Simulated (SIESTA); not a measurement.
Crystal: Fe.

```
CELL_PARAMETERS angstrom
0.00000 1.94174 1.96511
1.49844 0.00000 1.96511
1.49844 1.94174 0.00000
ATOMIC_POSITIONS crystal
Fe 0.00000 0.00000 0.00000
```

Program: SIESTA 5.4.2. Alike in all runs: task single point; level PBE; potentials or basis PseudoDojo 0.4 standard (PBE files), DZP (energy shift 0.003 Ry; two zetas on semicore shells); spin collinear, ferromagnetic start; cell as given; k mesh 13 × 13 × 13; smearing fermi-dirac 0.05 eV; grid cutoff 800 Ry; energy shift 0.003 Ry.

Q: Order these runs on this cell by their pressure, lowest first.
A. fixed moment (μB) 3.0
B. fixed moment (μB) 2.0
C. fixed moment (μB) 4.0
D. fixed moment (μB) 1.0

A: D (-16.0 GPa), B (-5.0 GPa), A (21.5 GPa), C (68.1 GPa).

Caveats: short orbitals over semicore shells can move pressures by several GPa; the basis of atomic orbitals isn't converged, which shifts pressures, moduli and gaps; the total moment is fixed, so each spin has its own Fermi level; the pressure on the cell as given is tens of GPa (some runs); the moment is held away from its start (some runs).

Time and hardware: 4 timed runs behind this (PBE single point) took 55 to 93 s of wall time each, on one thread of Intel Xeon Platinum 8488C (Sapphire Rapids). Launch command of the longest: `siesta Fe.fdf > Fe.out 2>&1`. The hosts were shared with other jobs.
